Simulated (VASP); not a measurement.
# Band structure: does this mistake matter? (tetrahedra on a line of k points)

At a fixed density ISMEAR changes the occupations alone, and the levels stay as they are.

Each of these inputs has this fault, where another one for the same material works. The last column compares the two results.

| Material | Functional | What happens |
|---|---|---|
| Li₂Se, Fm-3m (no. 225) | AM05 | little changes: band energies at the path's corners within 0.02 eV; gap on the path within 0.01 eV |
| LiCl, Fm-3m (no. 225) | PBEsol | little changes: band energies at the path's corners within 0.02 eV; smallest gap over path and mesh within 0.01 eV |
| YN, Fm-3m (no. 225) | LDA | little changes: band energies at the path's corners within 0.02 eV; gap on the path within 0.01 eV |
| AlAs, F-43m (no. 216) | PBE | little changes: band energies at the path's corners within 0.1 eV; smallest gap over path and mesh within 0.05 eV |
| NaF, Fm-3m (no. 225) | LDA | little changes: band energies at the path's corners within 0.02 eV; smallest gap over path and mesh within 0.01 eV |
| InSe, R3m (no. 160) | PBEsol | little changes: band energies at the path's corners within 0.1 eV; smallest gap over path and mesh within 0.05 eV |
| ZnS, P6_3mc (no. 186) | PBEsol | little changes: band energies at the path's corners within 0.006 eV; smallest gap over path and mesh within 0.003 eV |
| KTaO₃, Pm-3m (no. 221) | PBE | little changes: band energies at the path's corners within 0.02 eV; smallest gap over path and mesh within 0.01 eV |

In all the cases run it changes little. For Li₂Se: the run ends normally, and stays near the working input's results: band energies at the path's corners within 0.02 eV; gap on the path within 0.01 eV.

The input for Li₂Se that works:

INCAR.step1:
```
SYSTEM = Li2Se
  GGA = AM
  ISMEAR = 0
  SIGMA = 0.03
  LWAVE = .False.
  LCHARG = .True.
  NBANDS = 19
  PREC = Accurate
  LASPH = .True.
  LREAL = .False.
  ALGO = Normal
  EDIFF = 1E-6
  NELM = 120
  GGA_COMPAT = .False.
  ENCUT = 580
  EFERMI = MIDGAP
```

INCAR.step2, as INCAR.step1 but for:
```
- LCHARG = .True.
+ LCHARG = .False.
+ ICHARG = 11
```

KPOINTS.step1:
```
Automatic mesh
0
Gamma
  5 5 5
  0 0 0
```

KPOINTS.step2:
```
path GXWKGLUWLK,UX
12
line-mode
reciprocal
 0.0000000000  0.0000000000  0.0000000000  G
 0.5000000000  0.0000000000  0.5000000000  X

 0.5000000000  0.0000000000  0.5000000000  X
 0.5000000000  0.2500000000  0.7500000000  W

 0.5000000000  0.2500000000  0.7500000000  W
 0.3750000000  0.3750000000  0.7500000000  K

 0.3750000000  0.3750000000  0.7500000000  K
 0.0000000000  0.0000000000  0.0000000000  G

 0.0000000000  0.0000000000  0.0000000000  G
 0.5000000000  0.5000000000  0.5000000000  L

 0.5000000000  0.5000000000  0.5000000000  L
 0.6250000000  0.2500000000  0.6250000000  U

 0.6250000000  0.2500000000  0.6250000000  U
 0.5000000000  0.2500000000  0.7500000000  W

 0.5000000000  0.2500000000  0.7500000000  W
 0.5000000000  0.5000000000  0.5000000000  L

 0.5000000000  0.5000000000  0.5000000000  L
 0.3750000000  0.3750000000  0.7500000000  K

 0.6250000000  0.2500000000  0.6250000000  U
 0.5000000000  0.0000000000  0.5000000000  X
```

POSCAR:
```
Li2Se
1.0
    0.0000000000      3.0025000000      3.0025000000
    3.0025000000      0.0000000000      3.0025000000
    3.0025000000      3.0025000000      0.0000000000
Se Li
1 2
Direct
    0.0000000000      0.0000000000      0.0000000000
    0.7500000000      0.7500000000      0.7500000000
    0.2500000000      0.2500000000      0.2500000000
```

Commands (each step's output is kept before the next begins):
```
cat potpaw_PBE.64/Se/POTCAR potpaw_PBE.64/Li_sv/POTCAR > POTCAR
cp INCAR.step1 INCAR
cp KPOINTS.step1 KPOINTS
mpirun -np 1 vasp_std > vasp.out
cp INCAR.step2 INCAR
cp KPOINTS.step2 KPOINTS
mpirun -np 1 vasp_std > vasp.out
```

Changes against the working input:
```
(step 2)
- ISMEAR = 0
+ ISMEAR = -5
```

The faulty run was also given a lower NELM, to keep it short.

Time and hardware: 24 timed runs behind this (inputs of 2 to 5 atoms) took 14 s to 3 h of wall time each (median 3 min), on one MPI rank of various AMD EPYC and Intel Xeon processors. Of these: LDA band structure (2 runs, 2 atoms), 14 s each; LDA band structure with spin-orbit coupling (2 runs, 2 atoms), 59 to 65 s each; PBEsol band structure (6 runs, 2 to 4 atoms), 61 s to 7.3 min each; LDA relaxation (2 atoms), 7.4 min; AM05 relaxation (3 atoms), 27 min; PBEsol relaxation (3 runs, 2 to 4 atoms), 44 min to 3 h each. The times give a sense of scale, and aren't a controlled comparison. The hosts were shared with other jobs, which can slow a run.
